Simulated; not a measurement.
# CrB (Cmcm): notebook

The runs below take CrB through single point, with PBEsol.

Everything below comes from runs of the program. Logs are shortened: lines on timing, memory, paths and dates and some standing lists are left out, and cuts for length are marked.

### Step 1. The crystal as given

The structure is orthorhombic, space group Cmcm (No. 63). The conventional cell has a = 2.969 Å, b = 7.858 Å, c = 2.932 Å, α = 90.00°, β = 90.00°, γ = 90.00°. Cr (site symmetry m2m) has 7 B at 2.18 to 2.28 Å as nearest neighbours. B (site symmetry m2m) is surrounded by 2 B at 1.79 Å.

### Step 2. Single point, PBEsol, collinear spin, ferromagnetic start

Contents of input.yaml:

```yaml
crystal:
  lattice:
    - [1.4845, -3.929, 0.0]
    - [1.4845, 3.929, 0.0]
    - [0.0, 0.0, 2.932]
  atoms:
    - { symbol: Cr, position: [0.1445, 0.8555, 0.25], spin: 2.25 }
    - { symbol: Cr, position: [0.8555, 0.1445, 0.75], spin: 2.25 }
    - { symbol: B, position: [0.435, 0.565, 0.25] }
    - { symbol: B, position: [0.565, 0.435, 0.75] }
hamiltonian:
  xc: pbesol
  pseudopotentials: { kind: paw }
magnetization:
  spin_polarized: true
  initial_magnetization: 4.5
  spin_locking: { lock_magnetization: hard }
kpoints:
  mp_grid: { grid: [8, 8, 8] }
scf:
  occupations: { method: fermi_dirac, width: 0.05 }
  lower_state_search: "off"
output:
  forces: true
  stress: true
  eigenvalues: true
```

Potentials or basis: built-in PAW.

The run is started by

```sh
$ dft run input.yaml --threads 2 --pin off --max-ram 5632MiB --backend cpu --events-out ev --progress --plain --runs-dir out
```

Log:

```text
Warning: output.stress: scf.convergence.dr2_threshold = 1e-7 eV (the SCF's general default) is looser than the 4e-10 eV advised for a printed stress (1e-10 eV for each atom of the cell: 4). What an SCF threshold leaves in a stress goes as its square root, and in the free energy as the threshold itself, and one threshold admits the most on a small cell: of the crystals measured, under no hybrid functional and no lock of the moments, on runs that ended without the residual-converged pass, on stresses that held no estimate of that error, the worst erred by over 100 MPa in a component at 1e-7 eV an atom and by under 5 at 1e-10. Set scf.convergence.dr2_threshold to 4e-10 eV or tighter. The threshold is an SCF's pass mark: one that does not reach it within its budget of iterations ends unconverged, or closes short of it on a stop that the run arms, and scf.convergence.dr2_threshold's page says what that costs each kind of run
Warning: RAYON_NUM_THREADS=2 ignored (pool sized by the plan → 2); use --threads N
Engine: dft, x86_64-unknown-linux-gnu
Pseudopotentials: kind: paw
Pseudopotential: Cr, paw, valence charge 14, recommended cutoff 420 eV (normal), Cr.paw
Pseudopotential: B, paw, valence charge 3, recommended cutoff 420 eV (normal), B.paw
Functional definition: PBEsol
  exchange = pbesol_x
  correlation = pbesol_c
Crystal: 4 atoms, lattice volume = 34.202 Å³
Basis set: ecut = 420 eV, 637 PW (Γ), exchange–correlation on 60×60×40 points (8 copies of the dense FFT grid, shifted against one another)
Bands: 24, of which v1, the nominal top of the filled ones, is band 17 counted from 1 (16 counted from 0)
Symmetry: 8 space group operations
Space group: Cmcm (ITA 63), of the structure as read, at distance tolerance 3.2e-5 Å
Magnetic group: BNS 63.457 (UNI 555), of the structure as read, at distance tolerance 3.2e-5 Å
k-points: 105 of 512
Non-local potential: Cr, projectors of the file, l = 0: 3, l = 1: 2, l = 2: 3, l = 3: 1
Non-local potential: B, projectors of the file, l = 0: 2, l = 1: 2, l = 2: 1
PAW form: soft (Blöchl's): semilocal exchange-correlation on the pseudo side does not see the compensation charge
PAW frozen core: Cr, regenerated for the run's functional, and the local potential with it (the file was generated under x = pbe(κ = 0.804, μ = 0.2195149727645171), c = pbe(β = 0.06672455060314922))
PAW frozen core: B, regenerated for the run's functional, and the local potential with it (the file was generated under x = pbe(κ = 0.804, μ = 0.2195149727645171), c = pbe(β = 0.06672455060314922))
PAW one-centre angular grid: Cr, 590 points (default); XC on 64 Gauss nodes
PAW one-centre angular grid: B, 110 points (default); XC on 64 Gauss nodes
Initial density: superposition of atomic densities (chi_scale 0.1, normalization cell)
Starting moments: Σ|m| = 4.5 μB on 2 of 4 sites
Initial wavefunctions: pseudopotential atomic-orbital guess
Functional: x = pbesol(κ = 0.804, μ = 0.12345679012345678), c = pbesol(β = 0.046)
[... 9 lines left out ...]
SCF iter   8: F=—  HF=-7004.165801 eV  |F-HF|=—  |Δ(HF+E_count)|=   1.31e-5  Δρ=6.84e-5 (↑6.84e-5 ↓2.71e-5)  dr2=1.16e-6  dr2_m=4.85e-7  M=4.500 μB ∫|m|=4.696 μB  β_m=0.93  ethr=1.71e-7  ⟨swp⟩=2.8  Hψ=8530  notcnv=0  defer=223
SCF iter   9: F=—  HF=-7004.165801 eV  |F-HF|=—  |Δ(HF+E_count)|=   1.78e-7  Δρ=1.61e-5 (↑1.61e-5 ↓4.76e-6)  dr2=1.26e-7  dr2_m=1.27e-8  M=4.500 μB ∫|m|=4.696 μB  β_m=0.97  ethr=2.94e-10  ⟨swp⟩=7.3  Hψ=22000  notcnv=0
SCF iter  10: F=-7004.165801 eV  HF=-7004.165801 eV  |F-HF|=6.24e-10  |Δ(HF+E_count)|=   1.99e-8  Δρ=1.41e-6 (↑1.41e-6 ↓7.59e-7)  dr2=8.43e-10  dr2_m=1.44e-10  M=4.500 μB ∫|m|=4.696 μB  ethr=2.94e-10  ⟨swp⟩=3.5  Hψ=13006  notcnv=0
SCF 1 converged in 10 iterations: F = -7004.165801 eV  dr2 = 8.43e-10
SCF converged after 10 iterations
Stability checked in part: among states of this total moment the steps that led to this state did not find it unstable. No probe was made; neither looks for a lower state of another moment (fixed_total_moment; see scf.lower_state_search)
Magnetization: 4.5000 μB (19.2500 up, 14.7500 down)
Absolute magnetization: 4.6964 μB (∫|ρ↑−ρ↓|, with the PAW one-centre terms)
Spin contamination: 0.0466 ħ² per cell (⟨S²⟩ above its minimum at these occupations)
Per-site moments (μB) at R_I (Å): [(1.9524085548142853, 0.8983753853271025), (1.9524085548142853, 0.8983753853271025), (-0.03996752559625673, 0.737060278771392), (-0.03996752559625697, 0.737060278771392)]
Free energy (F): -7004.165801 eV
Harris-Foulkes:  -7004.165801 eV  (|F-HF|=6.24e-10)
Internal energy: -7004.135320 eV  (E = F + TS)
E sigma→0 (E₀):  -7004.150560 eV
Entropy (-TS):   -0.030481 eV (-7.620 meV/atom)
Fermi energy:    17.223774 (↑ 18.052577, ↓ 16.394971) eV
--- Per-component energies (eV) ---
  E_band       = -271.569188
  E_kinetic    = 791.290486
  E_local      = -2690.750134  (includes V_loc(G=0)·N_el)
  E_nonlocal   = 188.086064
  E_hartree    = 1181.665604
  E_xc         = -344.605710
  E_vxc        = -435.854203  (∫ρ·V_xc dr)
  E_paw        = -2488.870890  (= ΣΔE_a)
  E_vpaw       = -487.672283  (= ΣTr[D̂ρ^β])
  E_aug_tail   = 0.000748  (compensation charges beyond the density's cutoff)
  E_ewald      = -3641.300909
  E_core_change = 0.349421  (= ΣΔE_core)
  E_smearing   = -0.030481  (= −TS)
  E_closure    = -0.000000  (closes the sum)
  Σ components = -7004.165801   (vs F -7004.165801, Δ=0.00e0)
--- Forces (eV/Å), atoms counted from 1 ---
  atom   1  Cr    -0.00000000     0.66243850    -0.00000000
  atom   2  Cr     0.00000000    -0.66243850     0.00000000
  atom   3  B     -0.00000000    -0.09590299    -0.00000000
  atom   4  B      0.00000000     0.09590299     0.00000000
  max |Σ_I F_I| component: 5.55e-17 eV/Å
--- Stress (GPa, compression-positive) ---
       20.184595      -0.000000      -0.000000
       -0.000000       9.451822       0.000000
       -0.000000       0.000000      11.654494
  P = ⅓ Tr σ = 13.7636 GPa (137.636 kbar)
--- Band table (eV; the first three rows and the last of 210) ---
  k-point 0 ↑: bands = ["-54.6298", "-54.5215", "-26.2870", "-26.1131", "-26.0993", "-25.9859", "-25.9034", "-25.8848", "4.3698", "10.3804", "13.5073", "13.5859", "14.0304", "14.2726", "15.3635", "16.2964", "16.8420", "17.1687", "17.4671", "17.6570", "18.2647", "21.1568", "22.1033", "23.2259"]
  k-point 1 ↑: bands = ["-54.6240", "-54.5238", "-26.2708", "-26.1263", "-26.0929", "-25.9881", "-25.9306", "-25.8969", "4.6061", "10.5728", "12.7791", "13.6417", "13.9074", "14.5473", "15.1843", "15.9018", "17.0436", "17.1755", "17.5210", "17.6463", "18.4104", "21.1133", "22.1897", "23.8142"]
  k-point 2 ↑: bands = ["-54.6081", "-54.5314", "-26.2267", "-26.1548", "-26.0756", "-25.9980", "-25.9953", "-25.9327", "5.2927", "10.8109", "11.5803", "13.6916", "13.9617", "14.6969", "14.7084", "15.0812", "17.3875", "17.4696", "17.6685", "17.6875", "18.7444", "20.8293", "22.4939", "24.8883"]
  k-point 104 ↓: bands = ["-52.3152", "-52.3152", "-24.1247", "-24.1247", "-23.8228", "-23.8228", "-23.6826", "-23.6826", "8.4462", "8.4462", "12.7980", "12.7980", "15.8849", "15.8849", "16.8421", "16.8421", "18.3068", "18.3068", "19.2714", "19.2714", "20.3910", "20.3910", "25.1876", "25.1876"]
```

It took 12 s on 2 threads of Intel Xeon at 2.50GHz (Skylake/Cascade Lake), shared host; peak memory 0.44 GiB.

What came out:

| Property | Result |
| --- | --- |
| Free energy | -7004.1658 eV |
| Pressure | 13.8 GPa |
| Largest force | 0.662 eV/Å |
| Net moment | 4.50 μB per cell |
| Absolute moment | 4.70 μB per cell |
| Site moments | Cr +1.95; B -0.04 μB |

Forces on the atoms (eV/Å):
```
Cr   0.000  0.662  0.000
Cr   0.000 -0.662  0.000
B    0.000 -0.096  0.000
B    0.000  0.096  0.000
```

Caveat: the total moment is fixed, so each spin has its own Fermi level; the PAW data sets come from PBE, with cores solved anew for the run's functional, which leaves a small shift of forces and pressure; the thresholds are loose for stress.

### Step 3. Single point, PBEsol, collinear spin, ferromagnetic start

Edit input.yaml of step 2 so:

```diff
@@ -6,4 +6,4 @@
   atoms:
-    - { symbol: Cr, position: [0.1445, 0.8555, 0.25], spin: 2.25 }
-    - { symbol: Cr, position: [0.8555, 0.1445, 0.75], spin: 2.25 }
+    - { symbol: Cr, position: [0.1445, 0.8555, 0.25], spin: 3.0 }
+    - { symbol: Cr, position: [0.8555, 0.1445, 0.75], spin: 3.0 }
     - { symbol: B, position: [0.435, 0.565, 0.25] }
@@ -15,3 +15,3 @@
   spin_polarized: true
-  initial_magnetization: 4.5
+  initial_magnetization: 6.0
   spin_locking: { lock_magnetization: hard }
@@ -26 +26,5 @@
   eigenvalues: true
+  write_density: true
+  write_potential: true
+  elf: true
+  volumetric_format: npy
```

Potentials or basis: built-in PAW.

The run is started by

```sh
$ dft run input.yaml --threads 2 --pin off --max-ram 5632MiB --backend cpu --events-out ev --progress --plain --runs-dir out
```

It took 19 s on 2 threads of Intel Xeon at 2.50GHz (Skylake/Cascade Lake), shared host; peak memory 0.45 GiB.

It converged, with:

* Free energy: -7002.7330 eV
* Pressure: 32.3 GPa
* Largest force: 0.600 eV/Å
* Net moment: 6.00 μB per cell
* Absolute moment: 6.17 μB per cell
* Site moments: Cr +2.48; B -0.04 μB

Forces in eV/Å, atoms in the order of the input:
```
Cr   0.000  0.600  0.000
Cr   0.000 -0.600  0.000
B    0.000 -0.576  0.000
B    0.000  0.576  0.000
```

Stress tensor (GPa, compression positive):
```
39.84  0.00  0.00
 0.00 25.34  0.00
 0.00  0.00 31.68
```

Caveat: the pressure on the cell as given is tens of GPa; the total moment is fixed, so each spin has its own Fermi level; the PAW data sets come from PBE, with cores solved anew for the run's functional, which leaves a small shift of forces and pressure; the thresholds are loose for stress.

(Continued in part 2 of 2.)
